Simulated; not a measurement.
HgS (P3_221) from a database structure, relaxed with r2SCAN+rVV10. It is trigonal, P3_221 (No. 154); a = 4.160 Å, c = 9.536 Å in the conventional setting, 23.82 Å³ an atom. Hg has 2 S at 2.39 Å; S has 2 Hg at 2.39 Å.

```xyz
6
Lattice="4.1602 0.0000 0.0000 -2.0801 3.6028 0.0000 0.0000 0.0000 9.5359" Properties=species:S:1:pos:R:3 pbc="T T T"
Hg    1.1523    0.0000    6.3573
Hg    1.5040    2.6049    0.0000
Hg   -0.5761    0.9979    3.1786
S     2.1116    0.0000    1.5893
S     1.0243    1.7741    4.7680
S    -1.0558    1.8287    7.9466
```

5 runs of a PAW code on this cell differ in the functional (and in the settings that go with it). Levels are in eV from each run's valence top; v1 is the last filled band, c1 the first empty one.

Run A, mean stress -2.9 GPa (compression positive):

| point | v2 | v1 | c1 | c2 |
| --- | --- | --- | --- | --- |
| Γ | -0.04 | -0.04 | 1.26 | 3.12 |
| M | -0.75 | -0.65 | 1.53 | 2.81 |
| K | -0.83 | -0.83 | 2.29 | 2.54 |
| A | -0.04 | -0.04 | 2.12 | 2.12 |

Run B, mean stress +1.2 GPa (compression positive):

| point | v2 | v1 | c1 | c2 |
| --- | --- | --- | --- | --- |
| Γ | -0.04 | -0.04 | 1.66 | 3.72 |
| M | -0.74 | -0.65 | 2.00 | 3.33 |
| K | -0.81 | -0.81 | 2.84 | 3.03 |
| A | -0.04 | -0.04 | 2.61 | 2.61 |

Run C, mean stress +2.1 GPa (compression positive):

| point | v2 | v1 | c1 | c2 |
| --- | --- | --- | --- | --- |
| Γ | -0.05 | -0.05 | 2.06 | 4.09 |
| M | -0.77 | -0.66 | 2.44 | 3.78 |
| K | -0.82 | -0.82 | 3.28 | 3.51 |
| A | -0.05 | -0.05 | 3.04 | 3.04 |

Run D, mean stress +1.2 GPa (compression positive):

| point | v2 | v1 | c1 | c2 |
| --- | --- | --- | --- | --- |
| Γ | -0.05 | -0.05 | 2.21 | 4.28 |
| M | -0.80 | -0.68 | 2.62 | 4.01 |
| K | -0.84 | -0.84 | 3.51 | 3.74 |
| A | -0.06 | -0.06 | 3.25 | 3.25 |

Run E, mean stress +1.1 GPa (compression positive):

| point | v2 | v1 | c1 | c2 |
| --- | --- | --- | --- | --- |
| Γ | -0.06 | -0.06 | 2.87 | 4.97 |
| M | -0.81 | -0.69 | 3.31 | 4.71 |
| K | -0.84 | -0.84 | 4.21 | 4.45 |
| A | -0.05 | -0.05 | 3.94 | 3.94 |

**Question.** Match the runs to LDA, r2SCAN, HSE06, DDH-PBE0, PBE0.

**Answer.** A is LDA, B is r2SCAN, C is DDH-PBE0, D is HSE06, E is PBE0. In order of the gap: LDA 1.26, r2SCAN 1.66, DDH-PBE0 2.06, HSE06 2.21, PBE0 2.87 eV.

No spin polarisation and no zero-point or thermal motion.

Spin-orbit coupling is left out; in compounds of Pb, Bi, Tl or Hg it can lower a gap by up to about 1 eV, split its edges or invert the bands.

The stress of a hybrid is loosely converged in these runs.

The meshes of the hybrids are coarse, so their gaps aren't converged to the digits shown.

Timing: 9 timed runs behind this (inputs of 6 atoms) took 17 s to 2 min of wall time each (median 58 s), on 2 threads of AMD EPYC 7R13 (Zen 3), plus one NVIDIA H100 GPU for 3 of the runs. Of these: LDA single point, 17 s on 2 threads; PBE band structure, 25 s on 2 threads; r2SCAN single point, 29 s on 2 threads; HSE06 single point, 58 s on one NVIDIA H100 GPU, with 2 threads; PBE0 single point, 63 s on one NVIDIA H100 GPU, with 2 threads; r2SCAN+rVV10 relaxation, 1.7 min on 2 threads. The times give a sense of scale, and aren't a controlled comparison. The hosts were shared with other jobs. The program was a development build.
